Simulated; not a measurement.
LuRu₃B₂

Method: HSE06, scalar-relativistic; no spin polarisation; PAW, 420 eV, 6×6×8 k-mesh, Gaussian smearing of 0.05 eV. The datasets are the program's generated set soft_2.

```
Lu B Ru
1.0
     5.41055    0.00000    0.00000
    -2.70528    4.68568    0.00000
     0.00000    0.00000    3.01371
Lu B Ru
1 2 3
Cartesian
  0.0000 0.0000 0.0000
  0.0000 3.1238 0.0000
  2.7053 1.5619 0.0000
  2.7053 0.0000 1.5069
  1.3526 2.3428 1.5069
  -1.3526 2.3428 1.5069
```

The chain of runs began from a cell as deposited in COD, expanded in volume.

The volume is at zero pressure for this level.

Path: Γ–M–K–Γ–A–L–H–A | L–M | H–K, with Γ = (0.000, 0.000, 0.000), M = (0.500, 0.000, 0.000), K = (0.333, 0.333, 0.000), A = (0.000, 0.000, 0.500), L = (0.500, 0.000, 0.500), H = (0.333, 0.333, 0.500) in reciprocal vectors of the calculation's cell.

Task: Is it a metal or an insulator, and if it has a gap, where are the band edges on this path?

Result: A metal: bands cross the Fermi level.

Levels between -5 and 3 eV from the Fermi level at the path's named points:
```tsv
point	below E_F (eV)	above E_F (eV)
Γ	-4.96 -3.87 -3.87 -2.07 -2.07 -0.81 -0.81 -0.65 -0.65	0.03 0.03 0.21 2.17 2.58 2.87
M	-4.83 -4.66 -4.42 -3.78 -3.60 -3.39 -2.63 -2.31 -1.43 -1.34 -1.14 -0.99 -0.37	0.13 1.55
K	-4.35 -4.35 -4.28 -4.18 -4.18 -3.81 -3.26 -3.26 -2.34 -2.34 -1.38 -0.72 -0.72 -0.56	0.26 1.69
A	-3.95 -3.95 -3.55 -1.76 -1.76 -1.54 -1.42 -1.42 -1.11 -0.07 -0.07	0.32 0.32 2.07 2.34 2.34 2.96
L	-4.89 -4.85 -4.19 -4.13 -2.66 -2.60 -2.54 -1.81 -1.77 -1.71 -0.07 -0.02	1.26 1.99 2.27 2.41
H	-4.11 -4.11 -4.10 -3.56 -3.56 -3.16 -1.03 -0.66 -0.66 -0.49 -0.49	1.47 1.55 2.08 2.08
```

The calculation's cell holds 79 valence electrons, an odd number. Without magnetic order each band takes two, so one stays part-filled and the crystal must be a metal. (Only strong correlation, outside this picture, could make a Mott insulator of it.)

Scalar-relativistic only: spin–orbit splittings of the heavy atoms' levels are missing. Spin polarisation wasn't tried. For a metal under a hybrid functional this mesh is coarse.

Cost: the HSE06 single point behind this (6 atoms in its input) took 14 min of wall time on 4 threads of Arm Neoverse V1, with a peak memory of 4.6 GiB. Command: `dft run input.yaml --threads 4 --pin off --max-ram 8192MiB --backend cpu --events-out ev --progress --plain --runs-dir out`. The host was shared, so the time is rough. The program was a development build.
